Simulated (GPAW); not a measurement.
A run of GPAW 26.7.0 is set up as follows.

The input run.py:

```python
from ase.filters import FrechetCellFilter
from ase.io import read, write
from ase.optimize import BFGS
from gpaw import GPAW, PW

atoms = read('POSCAR')

calc = GPAW(mode=PW(600),
            xc='revPBE',
            kpts={'size': (7, 7, 7), 'gamma': True},
            occupations={'name': 'fermi-dirac', 'width': 0.05},
            nbands=16,
            convergence={'density': 1e-05, 'forces': 0.0001},
            maxiter=150,
            txt='gpaw.txt')
atoms.calc = calc
opt = BFGS(FrechetCellFilter(atoms), trajectory='relax.traj', logfile='-')
done = opt.run(fmax=0.02, steps=60)
calc.write('gs.gpw')
write('result.traj', atoms)
print('Converged:', done)
print('Cell:', atoms.cell.cellpar().round(4))
print('Volume:', round(atoms.get_volume(), 4))
print(atoms.get_scaled_positions().round(5))
```

The input POSCAR:

```
KBr
1.0
    0.0000000000      3.3000000000      3.3000000000
    3.3000000000      0.0000000000      3.3000000000
    3.3000000000      3.3000000000      0.0000000000
Br K
1 1
Direct
    0.5000000000      0.5000000000      0.5000000000
    0.0000000000      0.0000000000      0.0000000000
```

Potentials or basis: the program's PAW data sets (release 1.2.1) made for this functional, pw.

Command:

```bash
$ OMP_NUM_THREADS=1 python run.py
```

Question: Predict the relaxed volume.

Answer: 40.76 Å³/atom.

Question: What does it give for the band gap on the k mesh?

Answer: 4.42 eV, direct.

Question: Predict the relaxed cell.

Answer: a = 4.867 Å, b = 4.867 Å, c = 4.867 Å, α = 60.00°, β = 60.00°, γ = 60.00°.

Final structure:
```
Br K
1.0
     0.00000    3.44153    3.44153
     3.44153    0.00000    3.44153
     3.44153    3.44153    0.00000
Br K
1 1
Direct
  0.50000 0.50000 0.50000
  0.00000 0.00000 0.00000
```

Caveat: the real-space grid changes only in steps as the cell moves; an odd mesh through Γ misses points on the zone boundary, where band edges often lie. Zero-point motion and thermal expansion aren't in these numbers.

Run time: the revPBE cell relaxation behind this (2 atoms in its input) needed 46 s (wall time) on one thread of Arm Neoverse V2. The host was shared, so the time is rough.
